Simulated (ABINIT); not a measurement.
Runs of ABINIT 10.8.3 (patched build) on AlPt. The structure is cubic, space group Pm-3m (No. 221). Conventional cell: a = 3.092 Å, b = 3.092 Å, c = 3.092 Å, α = 90.00°, β = 90.00°, γ = 90.00°. Pt (site symmetry m-3m) is surrounded by 8 Al at 2.68 Å. Around Al (site symmetry m-3m) lie 8 Pt at 2.68 Å. Measurements of this composition are mostly on another form, of space group No. 198.

```csv
level,gap on the mesh (eV),pressure (GPa)
PW91,none,-0.3
r2SCAN,none,-4.3
BLYP,none,6.8
SCAN,none,(a)
PBE,none,-0.6
LDA,none,-9.1
AM05,none,-6.5
revPBE,none,1.4
WC,none,-4.7
RPBE,none,2.2
PBEsol,none,(b)
```

Alike in all rows: task single point; potentials or basis JTH PAW PBE v2.0; no spin polarisation; cell as given; k mesh 9 × 9 × 9; cutoff (eV) 517; smearing fermi-dirac 0.05 eV.

Task: Estimate the missing entries.

Result: (a) -9.8; (b) -5.7.

Caveats: the PAW data sets were made with another functional, which shifts forces and pressure a little (some runs).

A k mesh can miss the band edges, and the runs leave out spin-orbit coupling on Pt.

A gap of «none» marks a metal or a gap under the smearing width.

Timing: 11 timed runs behind this (inputs of 2 atoms) needed 7.7 to 27 s of wall time each (median 11 s), on one thread of Intel Xeon 6975P-C (Granite Rapids). For example: LDA single point, 7.7 s; r2SCAN single point, 27 s. Launch command: `abinit run.abi > log 2>&1`. This isn't a like-for-like benchmark. The hosts were shared with other jobs, which can slow a run.
